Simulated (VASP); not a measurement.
Write the native input for VASP 6.6.1 that does the following.

```yaml
Task: single point
Functional: PBEsol
Potentials_or_basis: VASP PAW PBE potentials, release 64 (Mg, Sn_d)
Cutoff: 520 eV
k_mesh: 7 × 7 × 6
Occupations: fermi-dirac, width 0.15 eV
Spin: no spin polarisation
Dipole_correction: no
Further_INCAR_settings: ALGO = Normal; EDIFF = 1e-07; NBANDS = 15
```

The structure of MgSn lies in POSCAR:

```
MgSn
1.0
    3.3319618600      0.0000000000      0.0000000000
    0.0000000000      3.3319618600      0.0000000000
    0.0000000000      0.0000000000      4.2286221300
Mg Sn
1 1
Direct
    0.0000000000      0.0000000000      0.0000000000
    0.5000000000      0.5000000000      0.5000000000
```

The cell comes from a database or a generator and needn't be the stable form of this composition.

One way to write it, as run:

INCAR

```
PREC = Accurate
ENCUT = 520
EDIFF = 1E-7
ISMEAR = -1
SIGMA = 0.15
LREAL = F
LASPH = T
NELM = 100
ALGO = Normal
ISIF = 2
LWAVE = F
LCHARG = T
GGA = PS
LELF = T
LVHAR = T
NBANDS = 15
```

KPOINTS

```
Automatic mesh
0
Gamma
  7 7 6
```

Potentials or basis: VASP PAW PBE potentials, release 64 (Mg, Sn_d).

Run with:

```bash
$ cat potpaw_PBE.64/Mg/POTCAR potpaw_PBE.64/Sn_d/POTCAR > POTCAR
$ mpirun -np 1 vasp_std > vasp.out
```

Results of the run:

```yaml
Pressure: -0.6 GPa
Band_gap_on_the_k_mesh: none (metal or under the smearing width)
```

Caveat: the PAW data sets were made with another functional, which shifts forces and pressure a little.

Wall time 9.3 s on 1 thread of Intel(R) Xeon(R) 6975P-C (Granite Rapids), with other jobs on the host, peak memory 0.18 GiB.
